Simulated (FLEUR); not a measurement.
Runs of FLEUR MaX-R8.1 (later development tree) on NdSb. The structure is cubic, space group Fm-3m (No. 225). Conventional cell: a = 6.338 Å, b = 6.338 Å, c = 6.338 Å, α = 90.00°, β = 90.00°, γ = 90.00°. Nd (site symmetry m-3m) is surrounded by 6 Sb at 3.17 Å. Around Sb (site symmetry m-3m) lie 6 Nd at 3.17 Å. 

```tsv
task	level	spin	muffin-tin radii	max iterations	mixing factor	mixer	mixer history	moment (μB)	V0 of scaled cells (Å³/atom)	B0 (GPa)
equation of state	PBEsol	collinear, program default start	Nd 2.66, Sb 2.55 bohr	-	-	-	-	-	(a)	(b)
band structure	PBEsol	collinear, ferromagnetic start	Nd 2.66, Sb 2.66 bohr	60	0.05	Anderson	15	3.11	-	-
single point	PBE	collinear, ferromagnetic start	Nd 2.66, Sb 2.55 bohr	60	0.05	Anderson	15	3.10	-	-
equation of state	PBE	collinear, program default start	Nd 2.66, Sb 2.55 bohr	-	-	-	-	-	32.94	43
```

Alike in all rows: potentials or basis all-electron, FLAPW; cell as given; k mesh 7 × 7 × 7; smearing fermi-dirac 0.05 eV; kmax 4.1 1/bohr.

Problem. Estimate the missing entries.

Solution. (a) 31.05; (b) 50.

Caveats: the magnetic or orbital state may not be the lowest; without U or exact exchange the f levels are misplaced, which can close gaps and shift moments and volumes.

Wall times with 2 atoms in the input, where recorded: PBEsol band structure, 3.2 min; PBE single point, 4.9 min. They ran on one thread of Arm Neoverse V1. Launch command of the longer: `inpgen -f crystal.txt -profile fastHighL; fleur_MPI`. Each time covers all that its run computed. The hosts were shared with other jobs, which can slow a run.
